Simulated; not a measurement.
**CsLuS2 (P6_3/mmc): the equilibrium volume**

Aim: the volume at which the pressure of CsLuS2 (P6_3/mmc) vanishes.

Computed with an electronic-structure code (DFT PBE, scalar-relativistic, plane waves, PAW, unless a step's input says otherwise).

## (1) The structure to begin with

The structure is hexagonal, space group P6_3/mmc (No. 194). Conventional cell: a = 4.002 Å, b = 4.002 Å, c = 16.110 Å, α = 90.00°, β = 90.00°, γ = 120.00°. Cs (site symmetry -6m2) has 6 S at 3.47 Å as nearest neighbours. Around Lu (site symmetry -3m) lie 6 S at 2.72 Å. S (site symmetry 3m) has 3 Lu at 2.72 Å and 3 Cs at 3.47 Å as nearest neighbours.

As a file:

```xyz
8
Lattice="4.0025 0.0000 0.0000 -2.0012 3.4662 0.0000 0.0000 0.0000 16.1099" Properties=species:S:1:pos:R:3 pbc="T T T"
Cs    0.0000    2.3108    4.0275
Cs    2.0012    1.1554   12.0824
Lu    0.0000    0.0000    8.0550
Lu    0.0000    0.0000    0.0000
S     0.0000    2.3108   14.6742
S     2.0012    1.1554    1.4357
S     2.0012    1.1554    6.6193
S     0.0000    2.3108    9.4906
```

## (2) At the starting volume (PBE, 6×6×1 mesh)

input.yaml

```yaml
crystal:
  lattice:
    - [4.00246545, 0.0, 0.0]
    - [-2.00123273, 3.46623676, 0.0]
    - [0.0, 0.0, 16.1099214]
  atoms:
    - { symbol: Cs, position: [0.3333333333, 0.6666666667, 0.25] }
    - { symbol: Cs, position: [0.6666666667, 0.3333333333, 0.75] }
    - { symbol: Lu, position: [0.0, 0.0, 0.5] }
    - { symbol: Lu, position: [0.0, 0.0, 0.0] }
    - { symbol: S, position: [0.3333333333, 0.6666666667, 0.91088196] }
    - { symbol: S, position: [0.6666666667, 0.3333333333, 0.08911804] }
    - { symbol: S, position: [0.6666666667, 0.3333333333, 0.41088196] }
    - { symbol: S, position: [0.3333333333, 0.6666666667, 0.58911804] }
basis:
  ecutwfc: 420
kpoints:
  mp_grid: { grid: [6, 6, 1] }
hamiltonian:
  xc: pbe
scf:
  occupations: { method: gaussian, width: 0.1 }
output:
  forces: true
  stress: true
  eigenvalues: true
```

The run is started by

```bash
dft run input.yaml --threads 8 --pin off --max-ram 14336MiB --backend cpu --events-out ev --progress --plain --runs-dir out
```

Output:

```text
Warning: RAYON_NUM_THREADS=8 ignored (pool sized by the plan → 8); use --threads N
Engine: dft, aarch64-unknown-linux-gnu
Pseudopotentials: kind: paw
Pseudopotential: Cs, paw, valence charge 9, recommended cutoff 420 eV (normal), Cs.paw
Pseudopotential: Lu, paw, valence charge 25, recommended cutoff 420 eV (normal), Lu.paw
Pseudopotential: S, paw, valence charge 6, recommended cutoff 420 eV (normal), S.paw
Functional definition: PBE
  parameter kappa = 0.804
  parameter beta = 0.06672455060314922
  exchange = pbe_x(kappa = kappa, mu = beta*pi^2/3)
  correlation = pbe_c(beta = beta)
Crystal: 8 atoms, lattice volume = 223.501 Å³
Basis set: ecut = 420 eV, 4385 PW (Γ), exchange–correlation on 54×54×216 points (8 copies of the dense FFT grid, shifted against one another)
Bands: 56, of which v1, the nominal top of the filled ones, is band 46 counted from 1 (45 counted from 0)
Symmetry: 24 space group operations
Space group: P63/mmc (ITA 194), of the structure as read, at distance tolerance 6.1e-5 Å
k-points: 7 of 36
Non-local potential: Cs, projectors of the file, l = 0: 3, l = 1: 2, l = 2: 2, l = 3: 2
Non-local potential: Lu, projectors of the file, l = 0: 3, l = 1: 2, l = 2: 2, l = 3: 3
Non-local potential: S, projectors of the file, l = 0: 2, l = 1: 2, l = 2: 2
PAW form: soft (Blöchl's): semilocal exchange-correlation on the pseudo side does not see the compensation charge
PAW one-centre angular grid: Cs, 194 points (default); XC on 64 Gauss nodes
PAW one-centre angular grid: Lu, 590 points (default); XC on 64 Gauss nodes
PAW one-centre angular grid: S, 110 points (default); XC on 64 Gauss nodes
Initial density: superposition of atomic densities (neutral atoms: chi_scale 0, normalization atom), corrected by the library's trained network
Initial wavefunctions: pseudopotential atomic-orbital guess
Functional: x = pbe(κ = 0.804, μ = 0.2195149727645171), c = pbe(β = 0.06672455060314922)
SCF iter   1: F=—  HF=-44429.002901 eV  |F-HF|=—  |Δ(HF+E_count)|=         —  Δρ=6.04e-4  dr2=7.39e-4  ethr=1.77e-3  ⟨swp⟩=10.6  Hψ=1957  notcnv=0
preconditioner: auto → Resta (q_TF=auto, 2.353 Å⁻¹)  ε∞=5.8  [insulator: Δε(μ)=2.126 eV  Ē_g=9.877 eV  σ=0.100 eV  W_gap=1.00  n_scr=54 (ndim 8)  ℏωp=21.7 eV  f_vac=0.024  D(μ)=0.00/eV (n_scr^D=0)  ε∞_Penn≈5.8]
SCF iter   2: F=—  HF=-44428.999730 eV  |F-HF|=—  |Δ(HF+E_count)|=   3.17e-3  Δρ=6.22e-4  dr2=5.85e-4  ethr=8.04e-7  ⟨swp⟩=3.9  Hψ=1160  notcnv=0
SCF iter   3: F=—  HF=-44428.998810 eV  |F-HF|=—  |Δ(HF+E_count)|=   9.20e-4  Δρ=2.87e-4  dr2=1.91e-4  ethr=6.36e-7  ⟨swp⟩=3.0  Hψ=763  notcnv=0
automatic band count: iteration 3 solves 55 bands in place of 56: the levels show a gap, and the empty bands left out lie too high to hold charge; the band table lists the bands solved (type scf.n_extra_bands for more)
SCF iter   4: F=—  HF=-44428.998885 eV  |F-HF|=—  |Δ(HF+E_count)|=   7.51e-5  Δρ=8.84e-5  dr2=2.57e-5  ethr=2.08e-7  ⟨swp⟩=2.7  Hψ=788  notcnv=0
SCF iter   5: F=—  HF=-44428.999009 eV  |F-HF|=—  |Δ(HF+E_count)|=   1.24e-4  Δρ=4.61e-5  dr2=4.37e-6  ethr=2.80e-8  ⟨swp⟩=2.0  Hψ=660  notcnv=0
SCF iter   6: F=—  HF=-44428.999005 eV  |F-HF|=—  |Δ(HF+E_count)|=   4.14e-6  Δρ=1.86e-5  dr2=7.85e-7  ethr=4.76e-9  ⟨swp⟩=2.3  Hψ=736  notcnv=0
SCF iter   7: F=—  HF=-44428.999002 eV  |F-HF|=—  |Δ(HF+E_count)|=   2.96e-6  Δρ=5.86e-6  dr2=1.00e-7  ethr=8.54e-10  ⟨swp⟩=3.0  Hψ=870  notcnv=0
SCF iter   8: F=-44428.999002 eV  HF=-44428.999002 eV  |F-HF|=1.89e-8  |Δ(HF+E_count)|=   1.99e-7  Δρ=1.06e-6  dr2=3.17e-9  ethr=1.09e-10  ⟨swp⟩=12.3  Hψ=2515  notcnv=0
SCF 1 converged in 8 iterations: F = -44428.999002 eV  dr2 = 3.17e-9
SCF converged after 8 iterations
Free energy (F): -44428.999002 eV
Harris-Foulkes:  -44428.999002 eV  (|F-HF|=1.89e-8)
Internal energy: -44428.999002 eV  (E = F + TS)
E sigma→0 (E₀):  -44428.999002 eV
Fermi energy:    8.519646 eV
--- Per-component energies (eV) ---
  E_band       = -251.146801
  E_kinetic    = 1552.554564
  E_local      = -19868.602137  (includes V_loc(G=0)·N_el)
  E_nonlocal   = 1325.049624
  E_hartree    = 8609.364148
  E_xc         = -1179.065101
  E_vxc        = -1126.636841  (∫ρ·V_xc dr)
  E_paw        = -27281.501441  (= ΣΔE_a)
  E_vpaw       = 647.759394  (= ΣTr[D̂ρ^β])
  E_aug_tail   = 0.000069  (compensation charges beyond the density's cutoff)
  E_ewald      = -7586.798726
  E_smearing   = -0.000000  (= −TS)
  E_closure    = 0.000000  (closes the sum)
  Σ components = -44428.999002   (vs F -44428.999002, Δ=0.00e0)
--- Forces (eV/Å), atoms counted from 1 ---
  atom   1  Cs     0.00000000     0.00000000     0.00000000
  atom   2  Cs     0.00000000    -0.00000000     0.00000000
  atom   3  Lu     0.00000000     0.00000000     0.00000000
  atom   4  Lu     0.00000000     0.00000000     0.00000000
  atom   5  S      0.00000000    -0.00000000    -0.11043430
  atom   6  S      0.00000000     0.00000000     0.11043430
  atom   7  S      0.00000000     0.00000000    -0.11043430
  atom   8  S      0.00000000    -0.00000000     0.11043430
  max |Σ_I F_I| component: 2.78e-17 eV/Å
--- Stress (GPa, compression-positive) ---
        0.730830      -0.000000       0.000000
        0.000000       0.730830       0.000000
        0.000000       0.000000       0.098034
  P = ⅓ Tr σ = 0.5199 GPa (5.199 kbar)
--- Band table (eV; the first three rows and the last of 7) ---
  k-point 0: bands = ["-47.4980", "-47.4980", "-18.2372", "-18.2371", "-18.1259", "-18.1259", "-18.1259", "-18.1259", "-13.8406", "-13.8402", "-4.2935", "-4.1538", "-3.4891", "-3.2579", "-0.4658", "-0.2861", "-0.0146", "-0.0146", "-0.0143", "-0.0143", "3.7353", "3.7353", "3.7356", "3.7356", "3.7408", "3.7660", "3.7716", "3.7716", "3.7880", "3.7880", "3.7880", "3.7880", "3.8219", "3.8219", "4.4171", "4.9457", "5.8097", "5.8097", "5.8176", "5.8176", "6.6049", "7.3830", "7.4506", "7.4506", "7.4561", "7.4561", "10.2753", "10.6630", "11.0630", "11.2544", "11.2544", "11.2879", "11.2879", "11.3199", "12.6111"]
  k-point 1: bands = ["-47.4974", "-47.4974", "-18.2314", "-18.2314", "-18.1544", "-18.1544", "-18.1321", "-18.1321", "-13.7918", "-13.7916", "-4.0939", "-3.9833", "-3.4552", "-3.2968", "-0.4283", "-0.4121", "-0.4065", "-0.3140", "-0.1068", "-0.1067", "3.7320", "3.7324", "3.7433", "3.7438", "3.7558", "3.7654", "3.7740", "3.7750", "3.7755", "3.7798", "3.7872", "3.7873", "3.8096", "3.8096", "4.7187", "4.9459", "5.3526", "5.5892", "5.8871", "5.9155", "6.4698", "6.6681", "7.0637", "7.1346", "7.1871", "7.2880", "10.5291", "10.9192", "10.9754", "11.4512", "11.7513", "11.8139", "11.9476", "12.0514", "12.0754"]
  k-point 2: bands = ["-47.4961", "-47.4961", "-18.2211", "-18.2211", "-18.2094", "-18.2094", "-18.1444", "-18.1444", "-13.6912", "-13.6911", "-3.6593", "-3.6490", "-3.3760", "-3.3703", "-1.1001", "-1.0749", "-0.3648", "-0.3417", "-0.2821", "-0.2817", "3.7378", "3.7448", "3.7503", "3.7555", "3.7563", "3.7565", "3.7745", "3.7748", "3.7856", "3.7856", "3.7907", "3.7910", "3.7944", "3.7947", "4.5399", "4.6525", "5.2291", "5.2648", "5.8451", "5.9388", "5.9881", "6.0637", "6.6953", "6.7999", "6.8667", "6.8979", "9.8924", "10.4164", "11.0265", "11.7542", "12.0653", "12.5169", "12.6003", "12.6876", "13.2081"]
  k-point 6: bands = ["-47.4952", "-47.4952", "-18.2110", "-18.2110", "-18.2033", "-18.2033", "-18.2033", "-18.2033", "-13.6134", "-13.6134", "-3.3964", "-3.3964", "-3.3007", "-3.3007", "-1.0944", "-1.0901", "-0.9618", "-0.9618", "-0.3543", "-0.3543", "3.7420", "3.7485", "3.7666", "3.7666", "3.7668", "3.7668", "3.7677", "3.7680", "3.7956", "3.7956", "3.7970", "3.7970", "3.7973", "3.7978", "4.6532", "4.8287", "5.0959", "5.0959", "5.2986", "5.2986", "6.0419", "6.1351", "6.1351", "6.3431", "6.3537", "6.3537", "11.0491", "11.3609", "12.1724", "12.1724", "12.2808", "12.2808", "12.7018", "12.8965", "13.2880"]
```

It took 0.97 s on 8 threads of Arm Neoverse V1, shared host; peak memory 0.7 GiB.

In short: volume 27.938 Å³/atom, pressure 0.52 GPa, gap on the mesh 2.13 eV.

[end of part 1 of 2]
